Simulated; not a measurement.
Input and command of a plane-wave DFT calculation:

```yaml
crystal:
  lattice:
    - [5.9169942601, 0.0, 0.0]
    - [-2.9584971301, 5.1242673433, 0.0]
    - [0.0, 0.0, 4.7598129828]
  atoms:
    - { symbol: Ti, position: [0.1639483009, 0.3278966018, 0.75] }
    - { symbol: Ti, position: [0.6721033982, 0.8360516991, 0.75] }
    - { symbol: Ti, position: [0.1639483009, 0.8360516991, 0.75] }
    - { symbol: Ti, position: [0.8360516991, 0.6721033982, 0.25] }
    - { symbol: Ti, position: [0.3278966018, 0.1639483009, 0.25] }
    - { symbol: Ti, position: [0.8360516991, 0.1639483009, 0.25] }
    - { symbol: Sn, position: [0.6666666667, 0.3333333333, 0.75] }
    - { symbol: Sn, position: [0.3333333333, 0.6666666667, 0.25] }
basis:
  ecutwfc: 420
kpoints:
  mp_grid: { grid: [6, 6, 8] }
  band_path:
    path:
      - [[0.0, 0.0, 0.0], [0.5, 0.0, 0.0], [0.33333333, 0.33333333, 0.0], [0.0, 0.0, 0.0], [0.0, 0.0, 0.5], [0.5, 0.0, 0.5], [0.33333333, 0.33333333, 0.5], [0.0, 0.0, 0.5]]
      - [[0.5, 0.0, 0.5], [0.5, 0.0, 0.0]]
      - [[0.33333333, 0.33333333, 0.5], [0.33333333, 0.33333333, 0.0]]
    npoints: 14
hamiltonian:
  xc: pbe
scf:
  occupations: { method: gaussian, width: 0.1 }
  n_extra_bands: 20
output:
  forces: true
  stress: true
  eigenvalues: true
  populations: true
  dos: { projected: true, de: 0.02, nscf_kmesh: { grid: [9, 9, 12] } }
  bader: true
  write_density: true
  write_potential: true
  elf: true
  volumetric_format: npy
```

```bash
dft run input.yaml --threads 2 --pin off --max-ram 5120MiB --backend cpu --events-out ev --progress --plain --runs-dir out
```

Processor: Arm Neoverse V2, 2 threads, on a host shared with other jobs.

**Question.** Estimate time, memory and problem size.

**Answer.** About 61 s on 2 threads of Arm Neoverse V2, with other jobs on the host, peak memory 0.93 GiB. It solves 70 bands at 35 k points (the mesh reduced by the symmetry that the task leaves, which can be less than the crystal's) with about 2811 plane waves, in 7 SCF iterations.
